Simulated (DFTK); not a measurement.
**TaC: equation of state with BLYP**

The system is TaC.

```
Ta C
1.0
     3.14380    0.00000    0.00000
     1.57190    2.72261    0.00000
     1.57190    0.90754    2.56690
Ta C
1 1
Direct
  0.00000 0.00000 0.00000
  0.50000 0.50000 0.50000
```

```json
{"Program": "DFTK 0.8.2", "Task": "equation of state", "Functional": "BLYP", "Potentials or basis": "SPMS 1.0 (PBE)", "Cutoff": "816 eV", "k mesh": "8 × 8 × 8", "Occupations": "fermi-dirac, width 0.05 eV", "Spin": "no spin polarisation"}
```

```
Equilibrium volume : 11.59 Å³/atom (rough: see the caveat)
Bulk modulus       : 300 GPa (rough)
```

Energy against volume, from the lowest point:
| volume (Å³/atom) | energy (meV/atom) |
| --- | --- |
| 10.326 | 155.96 |
| 10.546 | 102.94 |
| 10.766 | 62.05 |
| 10.985 | 32.22 |
| 11.205 | 12.59 |
| 11.425 | 2.20 |
| 11.645 | 0.00 |

Run time: 4.6 min on 1 thread of Intel(R) Xeon(R) Platinum 8488C (Sapphire Rapids), with other jobs on the host, peak memory 1.5 GiB.

Caveat: the cutoff is short for these potentials, so energies and forces aren't converged, fitted volumes are rough and the log's stress (off by 3 to 10 GPa or more in trials) isn't used; the potentials were made for another functional, which shifts forces and pressure. Spin-orbit coupling is left out, which matters for the levels of Ta.
